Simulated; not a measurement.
**Pressure against volume: EuSe**

```cif
data_structure
_symmetry_space_group_name_H-M 'P 1'
_symmetry_Int_Tables_number 1
_cell_length_a 4.3685
_cell_length_b 4.3685
_cell_length_c 4.3685
_cell_angle_alpha 60.000
_cell_angle_beta 60.000
_cell_angle_gamma 60.000
_cell_volume 58.95
loop_
_atom_site_label
_atom_site_type_symbol
_atom_site_fract_x
_atom_site_fract_y
_atom_site_fract_z
_atom_site_occupancy
Eu1 Eu 0.00000 0.00000 0.00000 1
Se1 Se 0.50000 0.50000 0.50000 1
```

The runs use the primitive cell with vectors (0.000, 3.089, 3.089), (3.089, 0.000, 3.089), (3.089, 3.089, 0.000) Å, to which the k mesh refers.

Conventional cell: a = 6.178 Å, b = 6.178 Å, c = 6.178 Å, α = 90.00°, β = 90.00°, γ = 90.00°. Eu (atom 1) has 6 Se at 3.09 Å as nearest neighbours. Se (atom 2) has 6 Eu at 3.09 Å as nearest neighbours.

The cell is COD entry 1537358, as deposited and not checked against the literature; nothing was relaxed. It is an old determination, and later ones may differ.

Where the f shell is localised, expect the real compound to differ from this run without U.

The magnetic state is the one reached from the start moments; no search over orders was made, so it needn't be the ground state.

No spin–orbit coupling, which matters for the heavy atoms here.

All numbers are computed: DFT, PBE, all-electron LAPW, scalar-relativistic; DFT, PBE, PAW with the program's default frozen-core files, scalar-relativistic.

For LAPW: a Γ-centred 12×12×12 k mesh, Fermi–Dirac smearing of 0.08 eV, basis error target 0.5 meV/atom, spin-polarised from start moments Eu1 7 μB. PAW takes a cutoff of 420 eV at this cell. The runs share mesh, smearing and spin set-up. Plane-wave (PAW) pressures include the program's estimate of the Pulay term.

The cell above is scaled evenly, with fractional coordinates and shape held.

```csv
V/V(cell),V (Å³/atom),"P, LAPW (GPa)","P, PAW (GPa)","moment, LAPW (μB)","free energy over the lowest listed, PAW (meV/atom)"
0.9600,28.296,0.34,0.25,6.97,0.0
0.9800,28.885,-0.54,-0.63,6.98,0.7
1.0000,29.475,-1.33,-1.42,6.98,4.5
1.0200,30.064,-2.04,-2.12,6.99,11.0
1.0400,30.654,-2.68,-2.75,6.99,20.0
```

**Question.** What do Birch–Murnaghan fits to the pressures give?

**Answer.** LAPW: V0 = 28.52 Å³/atom, B0 = 43 GPa, B0′ = 4.3; PAW: V0 = 28.46 Å³/atom, B0 = 43 GPa, B0′ = 4.3.

PAW's V0 lies -0.21 % from the all-electron value and its B0 0.4 %. Symmetry fixes shape and coordinates here, so this is the relaxed modulus.

Run times: 10 timed runs behind this (inputs of 2 atoms) took 24 s to 2.3 min of wall time each (median 63 s), on one thread of Arm Neoverse V1. Launch command: `dft run input.yaml --threads 1 --pin off --max-ram 3072MiB --backend cpu --events-out ev --progress --plain --runs-dir out`. The hosts were shared, and the program was a development build.
